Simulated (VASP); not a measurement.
# EuS: single point with PBE

**The experiment to reproduce.**

From “Crystal-field mediated electronic transitions of EuS up to 35 GPa”, 2022, pmc:8786971, for a powder of EuS at 300 K: band gap 1.72 eV (optical).

The system is EuS.

```xyz
2
Lattice="0.0000 2.9785 2.9785 2.9785 0.0000 2.9785 2.9785 2.9785 0.0000" Properties=species:S:1:pos:R:3 pbc="T T T"
Eu    0.0000    0.0000    0.0000
S     2.9785    2.9785    2.9785
```

| Item | Value |
| --- | --- |
| Program | VASP 6.6.1 |
| Task | single point |
| Functional | PBE |
| Potentials or basis | VASP PAW PBE potentials, release 64 (Eu, S) |
| Cutoff | 520 eV |
| k mesh | 8 × 8 × 8 |
| Occupations | gaussian, width 0.028 eV |
| Spin | collinear spin, ferromagnetic start |
| Starting moments | [7.0, 0.0] μB |
| Further INCAR settings | ALGO = Normal; EDIFF = 1e-07; NBANDS = 22 |

```json
{
 "Pressure": "-2.8 GPa",
 "Band gap on the k mesh": "none (metal or under the smearing width)",
 "Net moment": "6.99 μB per cell",
 "Site moments": "Eu +6.59; S -0.07 μB",
 "Valence electrons inside the program's atomic spheres": "Eu 14.75; S 3.75"
}
```

Levels at points of the mesh, in eV from the Fermi level:
Spin up:
```tsv
k point	band 13	band 14	band 15	band 16	band 17	band 18
(0.00, 0.00, 0.00)	0.10	0.10	0.10	0.82	1.09	1.09
(0.50, 0.00, 0.00)	-0.25	-0.22	-0.20	2.96	3.24	3.66
(0.50, 0.50, 0.00)	-0.27	-0.22	-0.04	-0.04	3.10	3.24
```
Spin down:
```tsv
k point	band 5	band 6	band 7	band 8	band 9	band 10	band 11	band 12
(0.00, 0.00, 0.00)	-13.45	-2.60	-2.60	-2.60	1.45	1.87	1.87	1.87
(0.50, 0.00, 0.00)	-12.49	-5.11	-3.73	-3.73	2.89	4.06	4.13	4.13
(0.50, 0.50, 0.00)	-13.11	-3.73	-2.95	-2.95	-0.12	3.95	3.97	4.30
```

Wall time 50 s on 1 thread of Intel(R) Xeon(R) Platinum 8488C (Sapphire Rapids), on a shared host, peak memory 0.24 GiB.

Against the measured gap of EuS, 1.72 eV (optical; 300 K; powder; “Crystal-field mediated electronic transitions of EuS up to 35 GPa”, 2022, pmc:8786971), the calculated 0.00 eV is off by -1.72 eV. So large a miss can be the level of theory's own, or it may mean another phase, state or a wrong row. Spin-orbit coupling on Eu is left out. The value is that of PBE on a finite k mesh, which can miss the band edges, without temperature or zero-point motion. Semilocal functionals fall short of measured gaps as a rule. The run's magnetic order (collinear spin, ferromagnetic start) needn't be the measured crystal's.

Caveat: spin-orbit coupling is left out, which moves the levels of the heavy elements; a cell with one magnetic atom can't hold antiferromagnetic order, which such compounds often take; without U or exact exchange the f levels are misplaced, which can close gaps and shift moments and volumes. The state reached can hang on the start; a lower one may exist.
